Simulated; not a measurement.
SiC with indium replacing C: what each run costs

SiC with indium replacing C, cell charge -1. Cell: 54 atoms, space group F-43m, a = 9.236 Å, b = 9.236 Å, c = 9.236 Å, α = 60.00°, β = 60.00°, γ = 60.00°.

All runs are DFT with the program on 1 thread of AMD EPYC 9R45 96-Core Processor (Zen 5) (x86_64; 4 cores open to the job, memory cap 3.0 GiB, no GPU), a shared host.

Task: Rank the runs by wall time, shortest first.
A. single point, PBE, 420 eV, 3×3×3 k-points, smearing 0.01 eV
B. relaxation of the ions, PBE, 420 eV, 3×3×3 k-points, smearing 0.01 eV
C. single point at relaxed positions, r2SCAN, 500 eV, 3×3×3 k-points, smearing 0.01 eV

Result: A (27 s, 1.1 GiB), C (51 s, 2.3 GiB), B (76 s, 1.2 GiB).
